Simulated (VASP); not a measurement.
# NOF (P2_12_12_1) in VASP: single point with PBE

Aim: the single point of NOF with PBE.

Program: VASP 6.6.1. These are calculated values, not measurements. Logs are shortened: lines on timing, memory, paths and dates and some standing lists are left out, and cuts for length are marked.

## Step 1: The crystal as given

It takes space group P2_12_12_1 (No. 19, orthorhombic). The conventional cell has a = 4.395 Å, b = 4.502 Å, c = 11.256 Å, α = 90.00°, β = 90.00°, γ = 90.00°. N (site symmetry 1) is surrounded by 1 O at 1.12 Å. Around O (site symmetry 1) lie 1 N at 1.12 Å. F (site symmetry 1) has 1 N at 1.65 Å as nearest neighbours.

The cell comes from a database or a generator and needn't be the stable form of this composition.

## Step 2: Single point, PBE

INCAR

```
SYSTEM = NOF
PREC = Accurate
ENCUT = 520
EDIFF = 1E-6
ISMEAR = 0
SIGMA = 0.02
LREAL = .FALSE.
LASPH = .TRUE.
NELM = 100
ALGO = Fast
ISIF = 2
LWAVE = .FALSE.
LCHARG = .FALSE.
GGA = PE
NBANDS = 48
```

KPOINTS

```
Automatic mesh
0
G
  6 6 2
  0 0 0
```

POSCAR

```
NOF
1.0
    4.5017058980      0.0000000000      0.0000000000
    0.0000000000      4.3949918513      0.0000000000
    0.0000000000      0.0000000000     11.2563980759
N O F
4 4 4
Direct
    0.3563818998      0.5046163562      0.9081662771
    0.8563818998      0.9953836438      0.0918337229
    0.1436181002      0.4953836438      0.4081662771
    0.6436181002      0.0046163562      0.5918337229
    0.8385517135      0.9821338179      0.6533699850
    0.1614482865      0.4821338179      0.8466300150
    0.3385517135      0.5178661821      0.3466300150
    0.6614482865      0.0178661821      0.1533699850
    0.4689463986      0.3276091339      0.6172773115
   -0.0310536014      0.1723908661      0.3827226885
    0.5310536014      0.8276091339      0.8827226885
    1.0310536014      0.6723908661      0.1172773115
```

Potentials or basis: VASP PAW PBE potentials, release 64 (N, O, F).

The run is started by

```
cat potpaw_PBE.64/N/POTCAR potpaw_PBE.64/O/POTCAR potpaw_PBE.64/F/POTCAR > POTCAR
mpirun -np 1 vasp_std > vasp.out
```

OUTCAR:

```text
SYSTEM = NOF
   PREC = Accurate
   ENCUT = 520
   EDIFF = 1E-6
   ISMEAR = 0
   LREAL = .FALSE.
   LASPH = .TRUE.
   NELM = 100
   ISIF = 2
   GGA = PE

 ion  position               nearest neighbor table
   1  0.356  0.505  0.908-   6 1.12  11 1.65
   2  0.856  0.995  0.092-   8 1.12  12 1.65
   3  0.144  0.495  0.408-   7 1.12  10 1.65
   4  0.644  0.005  0.592-   5 1.12   9 1.65
   5  0.839  0.982  0.653-   4 1.12
   6  0.161  0.482  0.847-   1 1.12
   7  0.339  0.518  0.347-   3 1.12
   8  0.661  0.018  0.153-   2 1.12
   9  0.469  0.328  0.617-   4 1.65
  10  0.969  0.172  0.383-   3 1.65
  11  0.531  0.828  0.883-   1 1.65
  12  0.031  0.672  0.117-   2 1.65

  LATTYP: Found a simple orthorhombic cell.
 ALAT       =     4.3949918513
 B/A-ratio  =     1.0242808293
 C/A-ratio  =     2.5611874735

  Lattice vectors:

 A1 = (   0.0000000000,  -4.3949918513,   0.0000000000)
 A2 = (   4.5017058980,   0.0000000000,   0.0000000000)
 A3 = (   0.0000000000,   0.0000000000,  11.2563980759)

Analysis of symmetry for initial positions (statically):
=====================================================================
 Subroutine PRICEL returns:
 Original cell was already a primitive cell.

 Routine SETGRP: Setting up the symmetry group for a
 simple orthorhombic supercell.

 Subroutine GETGRP returns: Found  4 space group operations
 (whereof  1 operations were pure point group operations)
 out of a pool of  8 trial point group operations.

The static configuration has the point symmetry C_1 .
 The point group associated with its full space group is D_2 .

Analysis of symmetry for dynamics (positions and initial velocities):
=====================================================================
 Subroutine PRICEL returns:
 Original cell was already a primitive cell.

 Routine SETGRP: Setting up the symmetry group for a
 simple orthorhombic supercell.

 Subroutine GETGRP returns: Found  4 space group operations
 (whereof  1 operations were pure point group operations)
 out of a pool of  8 trial point group operations.

The dynamic configuration has the point symmetry C_1 .
 The point group associated with its full space group is D_2 .

 Subroutine INISYM returns: Found  4 space group operations
 (whereof  1 operations are pure point group operations),
 and found     1 'primitive' translations

----------------------------------------------------------------------------------------

                                     Primitive cell

  volume of cell :     222.7074

  direct lattice vectors                    reciprocal lattice vectors
     4.501705898  0.000000000  0.000000000     0.222138012  0.000000000  0.000000000
     0.000000000  4.394991851  0.000000000     0.000000000  0.227531707  0.000000000
     0.000000000  0.000000000 11.256398076     0.000000000  0.000000000  0.088838365

  length of vectors
     4.501705898  4.394991851 11.256398076     0.222138012  0.227531707  0.088838365

  position of ions in fractional coordinates (direct lattice)
     0.356381900  0.504616356  0.908166277
     0.856381900  0.995383644  0.091833723
     0.143618100  0.495383644  0.408166277
     0.643618100  0.004616356  0.591833723
     0.838551714  0.982133818  0.653369985
     0.161448286  0.482133818  0.846630015
     0.338551714  0.517866182  0.346630015
     0.661448286  0.017866182  0.153369985
     0.468946399  0.327609134  0.617277311
     0.968946399  0.172390866  0.382722689
     0.531053601  0.827609134  0.882722689
     0.031053601  0.672390866  0.117277311

  ion indices of the primitive-cell ions
   primitive index   ion index
                 1           1
                 2           2
                 3           3
                 4           4
                 5           5
                 6           6
                 7           7
                 8           8
                 9           9
                10          10
                11          11
                12          12

----------------------------------------------------------------------------------------

 KPOINTS: Automatic mesh

Automatic generation of k-mesh.
 Grid dimensions read from file:
 generate k-points for:    6    6    2

 Generating k-lattice:

  Cartesian coordinates                     Fractional coordinates (reciprocal lattice)
     0.037023002  0.000000000  0.000000000     0.166666667  0.000000000  0.000000000
     0.000000000  0.037921951  0.000000000     0.000000000  0.166666667  0.000000000
     0.000000000  0.000000000  0.044419182     0.000000000  0.000000000  0.500000000

  Length of vectors
     0.037023002  0.037921951  0.044419182

  Shift w.r.t. Gamma in fractional coordinates (k-lattice)
     0.000000000  0.000000000  0.000000000

 Subroutine IBZKPT returns following result:
 ===========================================

 Found     32 irreducible k-points:

 Following reciprocal coordinates:
            Coordinates               Weight
  0.000000  0.000000  0.000000      1.000000
  0.166667  0.000000  0.000000      2.000000
  0.333333  0.000000  0.000000      2.000000
  0.500000  0.000000  0.000000      1.000000
  0.000000  0.166667  0.000000      2.000000
  0.166667  0.166667  0.000000      4.000000
[... 16 lines left out ...]
  0.333333  0.166667  0.500000      4.000000
  0.500000  0.166667  0.500000      2.000000
 [... further k-points ...]
   k-points           NKPTS =     32   k-points in BZ     NKDIM =     32   number of bands    NBANDS=     48
   number of dos      NEDOS =    301   number of ions     NIONS =     12
   total plane-waves  NPLWV = 108864
   dimension x,y,z NGX =    36 NGY =   36 NGZ =   84
   dimension x,y,z NGXF=    72 NGYF=   72 NGZF=  168
   ions per type =               4   4   4
   NGX,Y,Z   is equivalent  to a cutoff of  13.29, 13.62, 12.41 a.u.
   NGXF,Y,Z  is equivalent  to a cutoff of  26.59, 27.23, 24.81 a.u.
 SYSTEM =  NOF
   PREC   = accura    normal or accurate (medium, high low for compatibility)
   ISTART =      0    job   : 0-new  1-cont  2-samecut
   ICHARG =      2    charge: 1-file 2-atom 10-const
   ISPIN  =      1    spin polarized calculation?
   LNONCOLLINEAR =      F non collinear calculations
   LSORBIT =      F    spin-orbit coupling
   LASPH  =      T    aspherical Exc in radial PAW
   ENCUT  =  520.0 eV  38.22 Ry    6.18 a.u.   8.37  8.17 20.93*2*pi/ulx,y,z
   NELM   =    100;   NELMIN=  2; NELMDL= -5     # of ELM steps
   EDIFF  = 0.1E-05   stopping-criterion for ELM
   LREAL  =      F    real-space projection
   EDIFFG = 0.1E-04   stopping-criterion for IOM
   NSW    =      0    number of steps for IOM
   IBRION =     -1    ionic relax: 0-MD 1-quasi-New 2-CG
   NFREE  =      0    steps in history (QN), initial steepest desc. (CG)
   ISIF   =      2    stress and relaxation
   ISYM   =      2    0-nonsym 1-usesym 2-fastsym
   POTIM  = 0.5000    time-step for ionic-motion
   TEBEG  =    0.0;   TEEND  =   0.0 temperature during run
   PSTRESS=    0.0 pullay stress
   NELECT =      72.0000    total number of electrons
   NUPDOWN=      -1.0000    fix difference up-down
   EMIN   =  10.00;   EMAX   =-10.00  energy-range for DOS
   EFERMI =   0.00;   METHOD = LEGACY
   ISMEAR =     0;   SIGMA  =   0.02  broadening in eV -4-tet -1-fermi 0-gaus
   EFERMI_NEDOS =   21; number of points for ismear=-14 and -15
   IALGO  =     68    algorithm
   IMIX   =      4    mixing-type and parameters
     AMIX     =   0.40;   BMIX     =  1.00
     AMIX_MAG =   1.60;   BMIX_MAG =  1.00
  volume/ion in A,a.u.               =      18.56       125.24
  Fermi-wavevector in a.u.,A,eV,Ry     =   1.123589  2.123275 17.176703  1.262452
  Thomas-Fermi vector in A             =   2.260256
   LORBIT       =      0    0 simple, 1 ext, 2 COOP (PROOUT), +10 PAW based schemes
   GGA     = PE    functional components
   LHFCALC =     F    Hartree Fock is set to
   AEXX    =    0.0000 exact exchange contribution
   IVDW    =     0    specifies the selected vdW correction
   LEPSILON=     F    determine dielectric tensor
   LRPA    =     F    only Hartree local field effects (RPA)
 non-spin polarized calculation
 RMM-DIIS sequential band-by-band and
 Gauss-broadening in eV      SIGMA  =   0.02
  energy-cutoff  :      520.00
  volume of cell :      222.71
 maximum number of plane-waves:      6024
 NGX is ok and might be reduce to    36
   NGX = 17   NGY = 17   NGZ = 41

 number of electron      72.0000024 magnetization

 Free energy of the ion-electron system (eV)
  ---------------------------------------------------
  ext. energy  EPLUGINS =         0.00000000
  ---------------------------------------------------
  free energy    TOTEN  =       -65.84776410 eV

  energy without entropy =      -65.84776410  energy(sigma->0) =      -65.84776410

 E-fermi :  -4.1079     XC(G=0):  -6.9722

 val. band max:       -4.2957767501   @ k =   0.0000   0.5000   0.0000
 cond. band min:      -1.0277722926   @ k =   0.0000   0.0000   0.0000
 fundamental gap:      3.2680044574
 Fermi energy:        -4.1078771320

 k-point     1 :       0.0000    0.0000    0.0000
  band No.  band energies     occupation
      1     -29.7694      2.00000
      2     -29.7549      2.00000
      3     -29.7542      2.00000
      4     -29.7401      2.00000
      5     -24.2949      2.00000
      6     -24.2923      2.00000
[... 40 lines left out ...]
     47       5.3726      0.00000
     48       7.3493      0.00000

 k-point     2 :       0.1667    0.0000    0.0000
  band No.  band energies     occupation
      1     -29.7663      2.00000
      2     -29.7535      2.00000
      3     -29.7532      2.00000
      4     -29.7410      2.00000
      5     -24.2954      2.00000
      6     -24.2927      2.00000
[... 1114 lines left out ...]
 k-point    24 :       0.5000    0.1667    0.5000
  band No.  band energies     occupation
      1     -29.7503      2.00000
      2     -29.7503      2.00000
      3     -29.7476      2.00000
      4     -29.7476      2.00000
      5     -24.2943      2.00000
      6     -24.2943      2.00000
[... 40 lines left out ...]
     47       6.0229      0.00000
     48       6.0230      0.00000

 [... further k-points ...]
[... 5 lines left out ...]
  --------------------------------------------------------------------------------------
  -------------------------------------------------------------------------------------
  Total        5.0847360     -0.1550708      2.9432124      0.0000000      0.0000000      0.0000000
  in kB       36.5800554     -1.1155937     21.1737391      0.0000000      0.0000000      0.0000000
  external PRESSURE =      18.8794003 kB  Pullay stress =       0.0000000 kB

 VOLUME and BASIS-vectors are now :
 -----------------------------------------------------------------------------
  energy-cutoff  :      520.00
  volume of cell :      222.71
      direct lattice vectors                 reciprocal lattice vectors
     4.501705898  0.000000000  0.000000000     0.222138012  0.000000000  0.000000000
     0.000000000  4.394991851  0.000000000     0.000000000  0.227531707  0.000000000
     0.000000000  0.000000000 11.256398076     0.000000000  0.000000000  0.088838365

 POSITION                                       TOTAL-FORCE (eV/Angst)
 -----------------------------------------------------------------------------------
      1.60433      2.21778     10.22268         1.513014      0.145806      1.212720
      3.85518      4.37470      1.03372         1.513014     -0.145806     -1.212720
      0.64653      2.17721      4.59448        -1.513014     -0.145806      1.212720
      2.89738      0.02029      6.66192        -1.513014      0.145806     -1.212720
      3.77491      4.31647      7.35459         1.550551     -0.189412      1.211258
      0.72679      2.11897      9.53000        -1.550551     -0.189412     -1.211258
      1.52406      2.27602      3.90181         1.550551      0.189412     -1.211258
      2.97765      0.07852      1.72639        -1.550551      0.189412      1.211258
      2.11106      1.43984      6.94832        -0.036070      0.042029     -0.000080
      4.36191      0.75766      4.30808        -0.036070     -0.042029      0.000080
      2.39065      3.63734      9.93628         0.036070      0.042029      0.000080
      0.13979      2.95515      1.32012         0.036070     -0.042029     -0.000080
 -----------------------------------------------------------------------------------
    total drift:                                0.000000      0.000000     -0.000000

  FREE ENERGIE OF THE ION-ELECTRON SYSTEM (eV)
  ---------------------------------------------------
  free  energy   TOTEN  =       -65.8477641011 eV

  energy  without entropy=      -65.8477641011  energy(sigma->0) =      -65.84776410
```

It took 4.5 min on 1 thread of Intel Xeon Platinum 8488C (Sapphire Rapids), shared host; peak memory 0.45 GiB.

What came out:

- Free energy: -65.8478 eV
- Pressure: 1.9 GPa
- Largest force: 1.977 eV/Å
- Band gap on the k mesh: 3.27 eV, indirect (least direct gap 3.39 eV)

Forces on the atoms (eV/Å):
```
N    1.513  0.146  1.213
N    1.513 -0.146 -1.213
N   -1.513 -0.146  1.213
N   -1.513  0.146 -1.213
O    1.551 -0.189  1.211
O   -1.551 -0.189 -1.211
O    1.551  0.189 -1.211
O   -1.551  0.189  1.211
F   -0.036  0.042  0.000
F   -0.036 -0.042  0.000
F    0.036  0.042  0.000
F    0.036 -0.042  0.000
```

Stress tensor (GPa, compression positive):
```
 3.66  0.00  0.00
 0.00 -0.11  0.00
 0.00  0.00  2.12
```

Caveat: the standard files for N, O and F lose accuracy on very short bonds; forces of over 1 eV/Å show positions far from the minimum, so gaps and moduli don't describe the material at rest.
